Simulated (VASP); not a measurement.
# ScH2 (Fm-3m) in VASP: reference runs

Reference runs on ScH2: the cell as given and a disturbed copy.

Everything below comes from runs of VASP 6.6.1. Logs are shortened: lines on timing, memory, paths and dates and some standing lists are left out, and cuts for length are marked.

## 1. Starting point

It takes space group Fm-3m (No. 225, cubic). Conventional cell: a = 4.783 Å, b = 4.783 Å, c = 4.783 Å, α = 90.00°, β = 90.00°, γ = 90.00°. Sc (site symmetry m-3m) is surrounded by 8 H at 2.07 Å. Around H (site symmetry -43m) lie 4 Sc at 2.07 Å.

## 2. Single point, PBE

File INCAR:

```
PREC = Accurate
ENCUT = 520
EDIFF = 1E-7
ISMEAR = -1
SIGMA = 0.05
LREAL = F
LASPH = T
NELM = 60
ALGO = Normal
ISIF = 2
LWAVE = F
LCHARG = F
GGA = PE
NBANDS = 14
```

File KPOINTS:

```
Automatic mesh
0
Gamma
  10 10 10
```

File POSCAR:

```
ScH2
1.0
    0.0000000000      2.3915750000      2.3915750000
    2.3915750000      0.0000000000      2.3915750000
    2.3915750000      2.3915750000      0.0000000000
Sc H
1 2
Direct
    0.0000000000      0.0000000000      0.0000000000
    0.7500000000      0.7500000000      0.7500000000
    0.2500000000      0.2500000000      0.2500000000
```

Potentials or basis: VASP PAW PBE potentials, release 64 (Sc_sv, H).

Command:

```bash
> cat potpaw_PBE.64/Sc_sv/POTCAR potpaw_PBE.64/H/POTCAR > POTCAR
> mpirun -np 1 vasp_std > vasp.out
```

OUTCAR:

```text
PREC = Accurate
   ENCUT = 520
   EDIFF = 1E-7
   ISMEAR = -1
   LREAL = F
   LASPH = T
   NELM = 60
   ISIF = 2
   GGA = PE

 ion  position               nearest neighbor table
   1  0.000  0.000  0.000-   2 2.07   2 2.07   2 2.07   2 2.07   3 2.07   3 2.07   3 2.07   3 2.07

   2  0.750  0.750  0.750-   1 2.07   1 2.07   1 2.07   1 2.07
   3  0.250  0.250  0.250-   1 2.07   1 2.07   1 2.07   1 2.07

  LATTYP: Found a face centered cubic cell.
 ALAT       =     4.7831500000

  Lattice vectors:

 A1 = (   0.0000000000,   2.3915750000,   2.3915750000)
 A2 = (   2.3915750000,   0.0000000000,   2.3915750000)
 A3 = (   2.3915750000,   2.3915750000,   0.0000000000)

Analysis of symmetry for initial positions (statically):
=====================================================================
 Subroutine PRICEL returns:
 Original cell was already a primitive cell.

 Routine SETGRP: Setting up the symmetry group for a
 face centered cubic supercell.

 Subroutine GETGRP returns: Found 48 space group operations
 (whereof 48 operations were pure point group operations)
 out of a pool of 48 trial point group operations.

The static configuration has the point symmetry O_h .

Analysis of symmetry for dynamics (positions and initial velocities):
=====================================================================
 Subroutine PRICEL returns:
 Original cell was already a primitive cell.

 Routine SETGRP: Setting up the symmetry group for a
 face centered cubic supercell.

 Subroutine GETGRP returns: Found 48 space group operations
 (whereof 48 operations were pure point group operations)
 out of a pool of 48 trial point group operations.

The dynamic configuration has the point symmetry O_h .

 Subroutine INISYM returns: Found 48 space group operations
 (whereof 48 operations are pure point group operations),
 and found     1 'primitive' translations

----------------------------------------------------------------------------------------

                                     Primitive cell

  volume of cell :      27.3579

  direct lattice vectors                    reciprocal lattice vectors
     0.000000000  2.391575000  2.391575000    -0.209067246  0.209067246  0.209067246
     2.391575000  0.000000000  2.391575000     0.209067246 -0.209067246  0.209067246
     2.391575000  2.391575000  0.000000000     0.209067246  0.209067246 -0.209067246

  length of vectors
[... 118 lines left out ...]
   NUPDOWN=      -1.0000    fix difference up-down
   EMIN   =  10.00;   EMAX   =-10.00  energy-range for DOS
   EFERMI =   0.00;   METHOD = LEGACY
   ISMEAR =    -1;   SIGMA  =   0.05  broadening in eV -4-tet -1-fermi 0-gaus
   EFERMI_NEDOS =   21; number of points for ismear=-14 and -15
   IALGO  =     38    algorithm
   IMIX   =      4    mixing-type and parameters
     AMIX     =   0.40;   BMIX     =  1.00
     AMIX_MAG =   1.60;   BMIX_MAG =  1.00
  volume/ion in A,a.u.               =       9.12        61.54
  Fermi-wavevector in a.u.,A,eV,Ry     =   1.277503  2.414131 22.204899  1.632014
  Thomas-Fermi vector in A             =   2.410099
   LORBIT       =      0    0 simple, 1 ext, 2 COOP (PROOUT), +10 PAW based schemes
   GGA     = PE    functional components
   LHFCALC =     F    Hartree Fock is set to
   AEXX    =    0.0000 exact exchange contribution
   IVDW    =     0    specifies the selected vdW correction
   LEPSILON=     F    determine dielectric tensor
   LRPA    =     F    only Hartree local field effects (RPA)
 non-spin polarized calculation
  energy-cutoff  :      520.00
  volume of cell :       27.36
 maximum number of plane-waves:       754
 NGX is ok and might be reduce to    28
   NGX = 13   NGY = 13   NGZ = 13

 number of electron      13.0000001 magnetization

 Free energy of the ion-electron system (eV)
  ---------------------------------------------------
  ext. energy  EPLUGINS =         0.00000000
  ---------------------------------------------------
  free energy    TOTEN  =       -15.02984753 eV

  energy without entropy =      -15.02406556  energy(sigma->0) =      -15.02695654

 E-fermi :   4.0676     XC(G=0): -10.4051

 val. band max:        3.9736571777   @ k =  -0.4000   0.2000   0.0000
 cond. band min:       4.0690479437   @ k =  -0.2000   0.3000   0.1000
 fundamental gap:      0.0953907660
 Fermi energy:         4.0675580499

 k-point     1 :       0.0000    0.0000    0.0000
  band No.  band energies     occupation
      1     -45.5448      2.00000
      2     -24.0240      2.00000
      3     -24.0240      2.00000
      4     -24.0240      2.00000
      5      -4.9442      2.00000
      6       4.1044      0.64748
      7       4.9387      0.00000
      8       4.9387      0.00000
      9       4.9387      0.00000
     10       6.6352      0.00000
     11       6.6352      0.00000
     12      16.0281      0.00000
     13      18.2372      0.00000
     14      18.2372      0.00000
[... 649 lines left out ...]
      1     -45.5000      2.00000
      2     -24.2680      2.00000
      3     -24.1595      2.00000
      4     -24.0769      2.00000
      5      -2.0670      2.00000
      6      -0.1824      2.00000
      7       4.0690      0.98510
      8       5.9356      0.00000
      9       6.3476      0.00000
     10       7.7689      0.00000
     11       9.8197      0.00000
     12      11.4531      0.00000
     13      12.4430      0.00000
     14      15.4273      0.00000

 [... further k-points ...]

------------------------ aborting loop because EDIFF is reached ----------------------------------------

  FORCE on cell =-STRESS in cart. coord.  units (eV):
  Direction    XX          YY          ZZ          XY          YZ          ZX
  --------------------------------------------------------------------------------------
  -------------------------------------------------------------------------------------
  Total       -0.0532925     -0.0532925     -0.0532925      0.0000000     -0.0000000     -0.0000000
  in kB       -3.1210059     -3.1210059     -3.1210059      0.0000000     -0.0000000     -0.0000000
  external PRESSURE =      -3.1210059 kB  Pullay stress =       0.0000000 kB

 VOLUME and BASIS-vectors are now :
 -----------------------------------------------------------------------------
  energy-cutoff  :      520.00
  volume of cell :       27.36
      direct lattice vectors                 reciprocal lattice vectors
     0.000000000  2.391575000  2.391575000    -0.209067246  0.209067246  0.209067246
     2.391575000  0.000000000  2.391575000     0.209067246 -0.209067246  0.209067246
     2.391575000  2.391575000  0.000000000     0.209067246  0.209067246 -0.209067246

 POSITION                                       TOTAL-FORCE (eV/Angst)
 -----------------------------------------------------------------------------------
      0.00000      0.00000      0.00000        -0.000000     -0.000000     -0.000000
      3.58736      3.58736      3.58736        -0.000000     -0.000000      0.000000
      1.19579      1.19579      1.19579         0.000000      0.000000      0.000000
 -----------------------------------------------------------------------------------
    total drift:                               -0.000000     -0.000000      0.000000

  FREE ENERGIE OF THE ION-ELECTRON SYSTEM (eV)
  ---------------------------------------------------
  free  energy   TOTEN  =       -15.0298475290 eV

  energy  without entropy=      -15.0240655555  energy(sigma->0) =      -15.02695654
```

Wall time 14 s (1 thread of Intel Xeon 6975P-C (Granite Rapids), shared host); peak memory 0.15 GiB.

Results:

```yaml
Free_energy: -15.0298 eV
Pressure: -0.3 GPa
Band_gap_on_the_k_mesh: none (metal or under the smearing width)
```

Levels at points of the mesh, in eV from the Fermi level:
```
           k point  band 4  band 5  band 6  band 7  band 8  band 9
(0.00, 0.00, 0.00)  -28.09   -9.01    0.04    0.87    0.87    0.87
(0.50, 0.00, 0.00)  -28.13   -6.15   -4.46    0.96    0.96    3.33
(0.50, 0.50, 0.00)  -28.20   -4.88   -4.56   -1.88    3.42    3.45
```

## 3. Single point, PBE (atoms moved at random, drawn with an rms of 0.05 Å)

File INCAR:

```
SYSTEM = ScH2
  PREC = Accurate
  ENCUT = 520
  EDIFF = 1E-7
  ISMEAR = -1
  SIGMA = 0.05
  LREAL = .FALSE.
  LASPH = .TRUE.
  NELM = 100
  ALGO = Normal
  ISIF = 2
  LWAVE = .FALSE.
  LCHARG = .TRUE.
  GGA = PE
  LELF = .TRUE.
  LVHAR = .TRUE.
  NBANDS = 14
```

File KPOINTS:

```
regular mesh
0
G
  10 10 10
  0 0 0
```

File POSCAR:

```
ScH2
1.0
    0.0000000000      2.3915750000      2.3915750000
    2.3915750000      0.0000000000      2.3915750000
    2.3915750000      2.3915750000      0.0000000000
Sc H
1 2
Direct
    0.0109710000     -0.0149170000     -0.0102110000
    0.7713340000      0.7539520000      0.7336430000
    0.2443750000      0.2514490000      0.2560300000
```

Potentials or basis: VASP PAW PBE potentials, release 64 (Sc_sv, H).

Command:

```bash
> cat potpaw_PBE.64/Sc_sv/POTCAR potpaw_PBE.64/H/POTCAR > POTCAR
> mpirun -np 1 vasp_std > vasp.out
```

OUTCAR:

```text
SYSTEM = ScH2
   PREC = Accurate
   ENCUT = 520
   EDIFF = 1E-7
   ISMEAR = -1
   LREAL = .FALSE.
   LASPH = .TRUE.
   NELM = 100
   ISIF = 2
   GGA = PE

 ion  position               nearest neighbor table
   1  0.011  0.985  0.990-   2 2.01   3 2.03   3 2.03   2 2.06   2 2.10   3 2.12   3 2.12   2 2.12

   2  0.771  0.754  0.734-   1 2.01   1 2.06   1 2.10   1 2.12
   3  0.244  0.251  0.256-   1 2.03   1 2.03   1 2.12   1 2.12

  LATTYP: Found a face centered cubic cell.
 ALAT       =     4.7831500000

  Lattice vectors:

 A1 = (   0.0000000000,   2.3915750000,   2.3915750000)
 A2 = (   2.3915750000,   0.0000000000,   2.3915750000)
 A3 = (   2.3915750000,   2.3915750000,   0.0000000000)

Analysis of symmetry for initial positions (statically):
=====================================================================
 Subroutine PRICEL returns:
 Original cell was already a primitive cell.

 Routine SETGRP: Setting up the symmetry group for a
 face centered cubic supercell.

 Subroutine GETGRP returns: Found  1 space group operations
 (whereof  1 operations were pure point group operations)
 out of a pool of 48 trial point group operations.

The static configuration has the point symmetry C_1 .

Analysis of symmetry for dynamics (positions and initial velocities):
=====================================================================
 Subroutine PRICEL returns:
 Original cell was already a primitive cell.

 Routine SETGRP: Setting up the symmetry group for a
 face centered cubic supercell.

 Subroutine GETGRP returns: Found  1 space group operations
 (whereof  1 operations were pure point group operations)
 out of a pool of 48 trial point group operations.

The dynamic configuration has the point symmetry C_1 .

 Subroutine INISYM returns: Found  1 space group operations
 (whereof  1 operations are pure point group operations),
 and found     1 'primitive' translations

----------------------------------------------------------------------------------------
[... 147 lines left out ...]
   LHFCALC =     F    Hartree Fock is set to
   AEXX    =    0.0000 exact exchange contribution
   IVDW    =     0    specifies the selected vdW correction
   LEPSILON=     F    determine dielectric tensor
   LRPA    =     F    only Hartree local field effects (RPA)
 non-spin polarized calculation
  energy-cutoff  :      520.00
  volume of cell :       27.36
 maximum number of plane-waves:       754
 NGX is ok and might be reduce to    28
   NGX = 13   NGY = 13   NGZ = 13

 number of electron      13.0000000 magnetization

 Free energy of the ion-electron system (eV)
  ---------------------------------------------------
  ext. energy  EPLUGINS =         0.00000000
  ---------------------------------------------------
  free energy    TOTEN  =       -15.00613894 eV

  energy without entropy =      -15.00037263  energy(sigma->0) =      -15.00325579

 E-fermi :   4.0642     XC(G=0): -10.4031

 val. band max:        4.0638169819   @ k =   0.3000   0.1000  -0.2000
 cond. band min:       4.0771230784   @ k =  -0.2000   0.5000  -0.3000
 fundamental gap:      0.0133060965
 Fermi energy:         4.0642204719

 k-point     1 :       0.0000    0.0000    0.0000
  band No.  band energies     occupation
      1     -45.5419      2.00000
      2     -24.0264      2.00000
      3     -24.0210      2.00000
      4     -24.0180      2.00000
      5      -4.9428      2.00000
      6       3.9313      1.86901
      7       4.9256      0.00000
      8       4.9529      0.00000
      9       5.1381      0.00000
     10       6.6334      0.00000
     11       6.6361      0.00000
     12      16.0133      0.00000
     13      18.1470      0.00000
     14      18.2511      0.00000
[... 649 lines left out ...]
      1     -45.5150      2.00000
      2     -24.2123      2.00000
      3     -24.0623      2.00000
      4     -24.0539      2.00000
      5      -3.4070      2.00000
      6       0.6778      2.00000
      7       5.1208      0.00000
      8       5.3502      0.00000
      9       6.2871      0.00000
     10       6.9535      0.00000
     11       9.2348      0.00000
     12      12.4740      0.00000
     13      14.3712      0.00000
     14      16.1506      0.00000

 [... further k-points ...]
[... 5 lines left out ...]
  --------------------------------------------------------------------------------------
  -------------------------------------------------------------------------------------
  Total       -0.0171864      0.0029457     -0.0117355      0.2223532     -0.1398256      0.0634632
  in kB       -1.0064986      0.1725127     -0.6872767     13.0218271     -8.1887052      3.7166407
  external PRESSURE =      -0.5070875 kB  Pullay stress =       0.0000000 kB

 VOLUME and BASIS-vectors are now :
 -----------------------------------------------------------------------------
  energy-cutoff  :      520.00
  volume of cell :       27.36
      direct lattice vectors                 reciprocal lattice vectors
     0.000000000  2.391575000  2.391575000    -0.209067246  0.209067246  0.209067246
     2.391575000  0.000000000  2.391575000     0.209067246 -0.209067246  0.209067246
     2.391575000  2.391575000  0.000000000     0.209067246  0.209067246 -0.209067246

 POSITION                                       TOTAL-FORCE (eV/Angst)
 -----------------------------------------------------------------------------------
      4.72305      2.39339      2.38214         0.372098      0.056040      0.236952
      3.55770      3.59927      3.64784        -0.068788     -0.066489     -0.301966
      1.21367      1.19676      1.18580        -0.303310      0.010449      0.065014
 -----------------------------------------------------------------------------------
    total drift:                                0.000037     -0.000007      0.000038

  FREE ENERGIE OF THE ION-ELECTRON SYSTEM (eV)
  ---------------------------------------------------
  free  energy   TOTEN  =       -15.0061389431 eV

  energy  without entropy=      -15.0003726308  energy(sigma->0) =      -15.00325579
```

OSZICAR:

```text
N       E                     dE             d eps       ncg     rms          rms(c)
DAV:   1     0.809458416825E+02    0.80946E+02   -0.57806E+03 14192   0.913E+02
DAV:   2    -0.146678569325E+02   -0.95614E+02   -0.92730E+02 14226   0.290E+02
DAV:   3    -0.170424393546E+02   -0.23746E+01   -0.23533E+01 18826   0.548E+01
DAV:   4    -0.170789521986E+02   -0.36513E-01   -0.36509E-01 15676   0.585E+00
DAV:   5    -0.170796677697E+02   -0.71557E-03   -0.71557E-03 20590   0.876E-01    0.104E+01
DAV:   6    -0.152561281071E+02    0.18235E+01   -0.14793E+00 21060   0.206E+01    0.349E+00
DAV:   7    -0.150149875541E+02    0.24114E+00   -0.42233E-01 21756   0.865E+00    0.840E-01
DAV:   8    -0.150080057844E+02    0.69818E-02   -0.52273E-02 19334   0.361E+00    0.550E-01
DAV:   9    -0.150074281224E+02    0.57766E-03   -0.87387E-03 21150   0.176E+00    0.253E-01
DAV:  10    -0.150061350895E+02    0.12930E-02   -0.24263E-03 20694   0.907E-01    0.365E-02
DAV:  11    -0.150061440875E+02   -0.89980E-05   -0.11063E-04 18232   0.964E-02    0.133E-02
DAV:  12    -0.150061390352E+02    0.50523E-05   -0.71283E-06 21278   0.439E-02    0.470E-03
DAV:  13    -0.150061389228E+02    0.11243E-06   -0.58450E-07 17554   0.734E-03    0.289E-04
DAV:  14    -0.150061389431E+02   -0.20375E-07   -0.55377E-09  7536   0.111E-03
   1 F= -.15006139E+02 E0= -.15003256E+02  d E =-.576631E-02
```

stdout:

```text
POSCAR found type information on POSCAR ScH
 POSCAR found :  2 types and       3 ions
 scaLAPACK will be used
 LDA part: xc-table for (Slater+PW92), standard interpolation
 POSCAR, INCAR and KPOINTS ok, starting setup
 FFT: planning ... GRIDC
 FFT: planning ... GRID_SOFT
 FFT: planning ... GRID
 WAVECAR not read
 entering main loop
```

Run time: 2.3 min. Hardware: 1 thread of Intel Xeon 6975P-C (Granite Rapids), shared host; peak memory 0.3 GiB.

Results:

```yaml
Free_energy: -15.0061 eV
Pressure: -0.1 GPa
Largest_force: 0.445 eV/Å
Band_gap_on_the_k_mesh: none (metal or under the smearing width)
```

Forces on the atoms (eV/Å):
```
Sc   0.372  0.056  0.237
H   -0.069 -0.066 -0.302
H   -0.303  0.010  0.065
```

Stress tensor (GPa, compression positive):
```
-0.10  1.30  0.37
 1.30  0.02 -0.82
 0.37 -0.82 -0.07
```

Levels at points of the mesh, in eV from the Fermi level:
| k point | band 2 | band 3 | band 4 | band 5 | band 6 | band 7 | band 8 | band 9 | band 10 | band 11 |
| --- | --- | --- | --- | --- | --- | --- | --- | --- | --- | --- |
| (0.00, 0.00, 0.00) | -28.09 | -28.09 | -28.08 | -9.01 | -0.13 | 0.86 | 0.89 | 1.07 | 2.57 | 2.57 |
| (0.50, 0.00, 0.00) | -28.42 | -28.13 | -28.12 | -6.27 | -4.29 | 0.93 | 0.95 | 3.32 | 3.33 | 5.24 |
| (0.00, 0.50, 0.00) | -28.42 | -28.13 | -28.12 | -6.15 | -4.43 | 0.94 | 0.97 | 3.32 | 3.34 | 5.23 |
| (0.00, 0.00, 0.50) | -28.42 | -28.13 | -28.13 | -6.03 | -4.58 | 0.97 | 0.98 | 3.32 | 3.34 | 5.29 |
| (0.50, 0.50, 0.50) | -28.42 | -28.13 | -28.13 | -6.11 | -4.49 | 0.95 | 0.98 | 3.32 | 3.34 | 5.24 |
| (0.50, 0.50, 0.00) | -28.41 | -28.20 | -28.19 | -4.88 | -4.55 | -1.86 | 3.42 | 3.44 | 3.47 | 6.77 |
| (0.00, 0.50, 0.50) | -28.41 | -28.20 | -28.19 | -4.88 | -4.56 | -1.86 | 3.42 | 3.44 | 3.46 | 6.86 |
| (0.50, 0.00, 0.50) | -28.41 | -28.20 | -28.20 | -4.86 | -4.56 | -1.87 | 3.42 | 3.45 | 3.45 | 6.73 |
